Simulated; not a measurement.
Runs of the program on KBr. Symmetry: Fm-3m, No. 225, cubic system. Conventional cell: a = 6.600 Å, b = 6.600 Å, c = 6.600 Å, α = 90.00°, β = 90.00°, γ = 90.00°. Br (site symmetry m-3m) has 6 K at 3.30 Å as nearest neighbours. K (site symmetry m-3m) is surrounded by 6 Br at 3.30 Å.

| task | level | potentials or basis | cell | k mesh | cutoff (eV) | share of exact exchange | screening of exact exchange | basis error allowed | gap on the mesh (eV) | pressure (GPa) | relaxed volume (Å³/atom) |
| --- | --- | --- | --- | --- | --- | --- | --- | --- | --- | --- | --- |
| band structure | r2SCAN | all-electron LAPW, scalar-relativistic | as given | 7 × 7 × 7 | 128 | - | - | 0.001 eV/atom | 5.08 | 0.1 | - |
| single point | HSE(alpha, omega) | all-electron PAW datasets made for the crystal | as given | 4 × 4 × 4 | 220 | 0.25 | 0.2 1/A | - | 5.63 | 0.5 | - |
| single point | HSE(alpha, omega) | all-electron PAW datasets made for the crystal | as given | 4 × 4 × 4 | 220 | 0.5 | 0.2 1/A | - | 6.86 | 0.2 | - |
| relaxation of cell and atoms | LDA | all-electron LAPW, scalar-relativistic | relaxed | 7 × 7 × 7 | - | - | - | 0.001 eV/atom | (b) | 0.0 | 32.39 |
| single point | HSE(alpha, omega) | all-electron PAW datasets made for the crystal | as given | 4 × 4 × 4 | 220 | 0.4 | 0.2 1/A | - | 6.36 | 0.3 | - |
| relaxation of cell and atoms | PBEsol | all-electron LAPW, scalar-relativistic | relaxed | 7 × 7 × 7 | - | - | - | 0.001 eV/atom | 4.34 | 0.0 | 35.11 |
| single point | HSE(alpha, omega) | all-electron PAW datasets made for the crystal | as given | 4 × 4 × 4 | 220 | 0.3 | 0.2 1/A | - | 5.87 | (a) | - |
| single point | HSE(alpha, omega) | all-electron PAW datasets made for the crystal | as given | 4 × 4 × 4 | 220 | 0.2 | 0.2 1/A | - | 5.38 | 0.5 | - |
| relaxation of cell and atoms | revPBE | all-electron LAPW, scalar-relativistic | relaxed | 7 × 7 × 7 | - | - | - | 0.001 eV/atom | 4.40 | 0.0 | 40.92 |
| relaxation of cell and atoms | RPBE | all-electron LAPW, scalar-relativistic | relaxed | 7 × 7 × 7 | - | - | - | 0.001 eV/atom | 4.40 | 0.0 | 41.41 |
| single point | HSE(alpha, omega) | all-electron PAW datasets made for the crystal | as given | 4 × 4 × 4 | 220 | 0.15 | 0.2 1/A | - | 5.14 | 0.6 | - |
| single point | HSE(alpha, omega) | all-electron PAW datasets made for the crystal | as given | 4 × 4 × 4 | 220 | 0.1 | 0.2 1/A | - | 4.91 | 0.6 | - |

Alike in all rows: no spin polarisation; smearing fermi-dirac 0.05 eV.

**Question.** Estimate the missing entries.

**Answer.** (a) 0.4; (b) 4.32.

Caveats: an odd mesh through Γ misses points on the zone boundary, where band edges often lie (some runs); the volume moved by over 15 % (some runs).

A k mesh can miss the band edges, and the runs leave out spin-orbit coupling on Br.

The runs don't all hold the same shells in valence.

Runs at the PBE level aren't shown here.

Wall times with 2 atoms in the input: PBEsol cell relaxation, 8 s; r2SCAN band structure, 9.3 s; LDA cell relaxation, 9.7 s; RPBE cell relaxation, 11 s; revPBE cell relaxation, 11 s; HSE(alpha single point (7 runs), 15 to 18 s each. They ran on one thread of Arm Neoverse V1. Launch command: `dft run input.yaml --threads 1 --pin off --max-ram 3072MiB --backend cpu --events-out ev --progress --plain --runs-dir out`. Each time covers all that its run computed. The hosts were shared with other jobs. The program was a development build.
